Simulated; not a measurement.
**BN with Fe replacing B, one structure, two calculations**

Cell: a supercell of BN (space group P6_3/mmc) built from an entry of the Crystallography Open Database (COD), with the ions relaxed around the defect (PBE).

```xyz
36
Lattice="7.4947 0.0000 0.0000 -3.7474 6.4906 0.0000 0.0000 0.0000 6.6357" Properties=species:S:1:pos:R:3 pbc="T T T"
Fe    0.0000    1.4424    2.8945
B    -1.2404    3.6179    1.6366
B    -2.4834    5.7710    1.6366
B     2.5043    1.4287    1.6366
B     1.2404    3.6179    1.6366
B     0.0000    5.7694    1.4241
B     4.9904    1.4287    1.6366
B     3.7474    3.6059    1.6232
B     2.4834    5.7710    1.6366
B     1.2564    0.7170    4.9036
B     0.0000    2.8931    4.9036
B    -1.2509    5.0472    4.9289
B     3.7474    0.7232    4.9289
B     2.5004    2.8860    4.9652
B     1.2509    5.0472    4.9289
B     6.2383    0.7170    4.9036
B     4.9943    2.8860    4.9652
B     3.7474    5.0457    4.9652
N     0.0000    1.4424    4.9993
N    -1.2554    3.6089    4.9426
N    -2.4987    5.7625    4.9426
N     2.5040    1.4463    4.9426
N     1.2554    3.6089    4.9426
N     0.0000    5.7694    4.8939
N     4.9907    1.4463    4.9426
N     3.7474    3.6059    4.9878
N     2.4987    5.7625    4.9426
N     1.3462    0.6651    1.8767
N     0.0000    2.9968    1.8767
N    -1.2494    5.0481    1.4276
N     3.7474    0.7215    1.4276
N     2.4993    2.8853    1.6530
N     1.2494    5.0481    1.4276
N     6.1485    0.6651    1.8767
N     4.9955    2.8853    1.6530
N     3.7474    5.0471    1.6530
```

Sites (sets of like atoms) are named by element and the number of their first atom in this list.

First run. Level of theory: DFT, PBE, plane waves and PAW, scalar-relativistic, collinear spin, 420 eV cutoff, Γ-centred 3×3×3 k-points, Fermi–Dirac smearing 0.01 eV, cell charge -1. Start moments as typed (μB): 4 on each Fe, none on the rest.

| site | atom | V_zz (10²¹ V/m²) | η | m (μB) |
| --- | --- | --- | --- | --- |
| Fe | 1 | 3.25 | 0.00 | -1.55 |
| B2 | 2 | 2.70 | 0.19 | 0.00 |
| B3 | 3 | 2.70 | 0.19 | 0.00 |
| B4 | 4 | 2.70 | 0.19 | 0.00 |
| B6 | 6 | 2.65 | 0.00 | 0.00 |
| B10 | 10 | 2.23 | 0.16 | 0.00 |
| B11 | 11 | 2.23 | 0.16 | 0.00 |
| B14 | 14 | 2.76 | 0.01 | 0.00 |
| N19 | 19 | 1.39 | 0.00 | 0.00 |
| N28 | 28 | -1.86 | 0.76 | 0.00 |
| N29 | 29 | -1.86 | 0.76 | 0.00 |
| N30 | 30 | 0.66 | 0.93 | 0.00 |
| N31 | 31 | 0.66 | 0.93 | 0.00 |
| N36 | 36 | -0.74 | 0.33 | -0.01 |

Second run. The same atoms and settings, except that the functional is r2SCAN and the cutoff is 500 eV.

Q: What does the second run give?

A: 

| site | atom | V_zz | η | change of V_zz | m (μB) |
| --- | --- | --- | --- | --- | --- |
| Fe | 1 | 14.19 | 0.08 | – | 2.79 |
| B2 | 2 | 2.95 | 0.22 | +0.25 | 0.00 |
| B3 | 3 | 2.90 | 0.23 | +0.20 | 0.00 |
| B4 | 4 | 2.89 | 0.21 | +0.19 | 0.00 |
| B6 | 6 | 2.84 | 0.00 | +0.19 | 0.00 |
| B10 | 10 | 2.44 | 0.16 | +0.21 | 0.00 |
| B11 | 11 | 2.66 | 0.15 | +0.43 | 0.01 |
| B14 | 14 | 2.89 | 0.01 | +0.13 | 0.00 |
| N19 | 19 | 1.12 | 0.51 | -0.27 | 0.01 |
| N28 | 28 | -3.72 | 0.38 | -1.86 | 0.08 |
| N29 | 29 | -3.70 | 0.50 | -1.84 | 0.08 |
| N30 | 30 | 0.87 | 0.18 | +0.21 | 0.01 |
| N31 | 31 | 0.85 | 0.09 | +0.19 | 0.01 |
| N36 | 36 | -0.61 | 0.02 | +0.13 | 0.01 |

The largest change of V_zz along a kept axis is on N28, from -1.86 to -3.72. The whole tensor moves most on Fe, by 13.43 along its most changed direction. In per cent, |V_zz| changes by +5 to +20 on B (all sites that start above 2, bar those whose gradient vanishes or changes sign or whose main axis turns by over 40°). Where |V_zz| stays above 0.1 and the axes keep their order, η moves most on N19, from 0.00 to 0.51. On N30, N31 V_xx and V_yy change places (or their axes turn by over 50°), so the two values of η hide a larger change. On Fe the largest principal value lies along another axis in the second run, so the two V_zz can't be compared directly. The table leaves out 10 of the 24 sites, with |V_zz| up to 2.91; their tensors move by 0.18 at most along any direction. The statements above cover all sites. The absolute magnetisation of the cell goes from 2.2 to 4.1 μB. Isomer shifts (Fe against α-Fe, from the density at the nucleus and a line fitted to measured compounds for each functional; the lines scatter by about 0.1 mm/s, so smaller changes between functionals mean little): Fe 0.28 → 0.27 mm/s. The first run finds no gap above 0.1 eV, the second does.

The defect repeats with the cell of 36 atoms, so it feels its images: sites between two images don't show the values beside a lone defect, and zeros or small values of η there can come from the images' arrangement. B and N carry a gradient in the pure host already, so the values there aren't the defect's effect alone. A uniform background compensates the cell's charge. With these PAW files V_zz is typically within 2 to 3 % of all-electron values, but misses above 10 % occur on Fe.
For the first run: The centre was started off its lattice site, so that it could distort. The defect cell has no gap above 0.1 eV on its mesh, so the values can hang on the smearing and the k-mesh. The cell keeps the host's lattice, where the PBE pressure is 6 GPa (in a charged cell this depends on the convention for the mean potential). The run lost the sense of its start on Fe, where the moments end reversed; a state with other moments may lie lower.
For the second run: The electronic state that the run reached has lower symmetry than the atoms (orbital or charge order), so like atoms can differ and cubic sites can carry a gradient. The program didn't check the stability of this electronic state in full, so a lower one may lie near. With a gap of 0.5 eV on this mesh, small gradients can still move by 0.1 × 10²¹ V/m² or more as the k-mesh gets denser.

Run times: of two timed runs behind this (inputs of 36 atoms), the shorter took 5.1 min of wall time and the longer 6.2 min, on 4 threads of Arm Neoverse V2. Launch command: `dft run input.yaml --threads 4 --pin off --max-ram 8192MiB --backend cpu --events-out ev --progress --plain --runs-dir out`. The machines were shared, so the times are rough. The program was a development build.
